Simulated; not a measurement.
# MnPt: single point with PBEsol

Crystal: MnPt.

```
Pt Mn
1.0
     2.83000    0.00000    0.00000
     0.00000    2.83000    0.00000
     0.00000    0.00000    3.66000
Pt Mn
1 1
Direct
  0.50000 0.50000 0.50000
  0.00000 0.00000 0.00000
```

```json
{
 "Program": "unnamed code",
 "Task": "single point",
 "Functional": "PBEsol",
 "Potentials or basis": "built-in PAW",
 "Cutoff": "420 eV (not typed: the program's choice for these potentials)",
 "k mesh": "8 × 8 × 6",
 "Occupations": "fermi-dirac, width 0.05 eV",
 "Spin": "collinear spin, ferromagnetic start",
 "Starting moments": "[0.0, 1.0] μB",
 "Fixed moment": "1 μB"
}
```

The pressure is -26.1 GPa. The net moment is 1.00 μB per cell. The absolute moment is 1.34 μB per cell and the site moments are Pt -0.13; Mn +1.14 μB.

Stress tensor (GPa, compression positive):
```
-30.69   0.00   0.00
  0.00 -30.69   0.00
  0.00   0.00 -17.03
```

It took 3.5 s on 2 threads of Arm Neoverse V1, on a shared host, peak memory 0.34 GiB.

Caveat: the total moment is fixed, so each spin has its own Fermi level; the PAW data sets come from PBE, with cores solved anew for the run's functional, which leaves a small shift of forces and pressure; the thresholds are loose for stress. Spin-orbit coupling is left out, which matters for the levels of Pt.
